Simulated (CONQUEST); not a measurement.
**PbS (Galena) under changes of volume**

One of the cells (26.086 Å³/atom); the others are scaled copies at fixed shape and fractional positions:

```
CELL_PARAMETERS angstrom
4.19420 0.00000 0.00000
0.00000 4.19420 0.00000
0.00000 0.00000 5.93150
ATOMIC_POSITIONS crystal
Pb 0.00000 0.00000 0.00000
Pb 0.50000 0.50000 0.50000
S 0.00000 0.00000 0.50000
S 0.50000 0.50000 0.00000
```

* Program: CONQUEST 1.3
* Functional: PBE
* Potentials or basis: PseudoDojo NC PBE, SZP, grid of 40 × 40 × 60 points
* k mesh: 6 × 6 × 5
* Occupations: fermi-dirac, width 0.05 eV
* Spin: no spin polarisation

| volume (Å³/atom) | energy over the lowest point (meV/atom) | pressure (GPa) |
| --- | --- | --- |
| 24.521 | 68.29 | 8.3 |
| 25.042 | 44.50 | 6.3 |
| 25.564 | 26.56 | 4.8 |
| 26.086 | 13.43 | 3.3 |
| 26.607 | ? | ? |
| 27.129 | 0.60 | 0.8 |
| 27.651 | 0.00 | -0.3 |

What does the run at 26.607 Å³/atom give?

Energy over the lowest point 4.99 meV/atom; pressure 2.0 GPa.

Worked out: A Birch-Murnaghan fit of order 3 (a polynomial in V^(-2/3)) to the other rows has its minimum at 27.48 Å³/atom with B0 = V·E''(V) = 56 GPa and B' = 4.4. It gives 4.98 meV/atom at 26.607 Å³/atom, against the run's 4.99, and -dE/dV = 1.9 GPa, against 2.0.

Energies are extrapolated to zero smearing.

Caveats: the atomic basis is small; the basis of atomic orbitals isn't converged, which shifts pressures, moduli and gaps; the run breaks the cell's symmetry a little (some runs).

Cost: 7 timed runs behind this (PBE equation of state) took 26 to 28 s of wall time each (median 27 s), on one thread of Intel Xeon Platinum 8375C (Ice Lake). Launch command: `Conquest`. The hosts were shared with other jobs, which can slow a run.
